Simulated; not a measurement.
Input and command of a calculation (plane waves; scalar-relativistic PAW potentials unless the input names others):

```yaml
crystal:
  lattice:
    - [4.049262, -0.502789, 0.045088]
    - [-0.492474, 5.044387, -0.015018]
    - [-0.02127, -0.054351, 5.608761]
  atoms:
    - { symbol: Re, position: [0.7569273983, 0.2405249931, 0.3406070171] }
    - { symbol: Re, position: [0.3598010526, 0.6696419235, 0.46311208] }
    - { symbol: Re, position: [0.6351625521, 0.0519148777, 0.7975795086] }
    - { symbol: Re, position: [0.5464056771, 0.5505324927, 0.9598778889] }
    - { symbol: B, position: [0.1065090067, 0.7752132684, 0.8234555] }
    - { symbol: B, position: [0.2996392718, 0.243360563, 0.5314242544] }
    - { symbol: B, position: [0.8821493215, 0.8163214439, 0.5419885163] }
    - { symbol: B, position: [0.0509961101, 0.6296667195, 0.1381563062] }
    - { symbol: B, position: [0.8695709043, 0.9247039407, 0.1038083615] }
    - { symbol: B, position: [0.1794969015, 0.0016225762, 0.3054042317] }
    - { symbol: B, position: [0.1762107738, 0.1642849812, 0.878422452] }
    - { symbol: B, position: [0.0201054576, 0.4140457549, 0.7317550399] }
basis:
  ecutwfc: 420
kpoints:
  mp_grid: { grid: [8, 7, 6] }
hamiltonian:
  xc: pbe
scf:
  occupations: { method: gaussian, width: 0.1 }
  max_iter: 50
output:
  forces: true
  eigenvalues: true
  stress: true
magnetization:
  spin_polarized: [1, 2]
```

```bash
dft run input.yaml --threads 2 --pin off --max-ram 4096MiB --backend cpu --events-out ev --progress --plain --runs-dir out
```

Task: Will this input run?

Result: The program refuses it, because of a value of the wrong type (magnetization.spin_polarized: not typed → [1, 2]). Without that key it is accepted.

Abridged log:
```
Error: YAML parse error: error: line 33 column 19: expected string scalar
  --> <input>:33:19
   |
31 |   stress: true
32 | magnetization:
33 |   spin_polarized: [1, 2]
   |                   ^ expected string scalar
```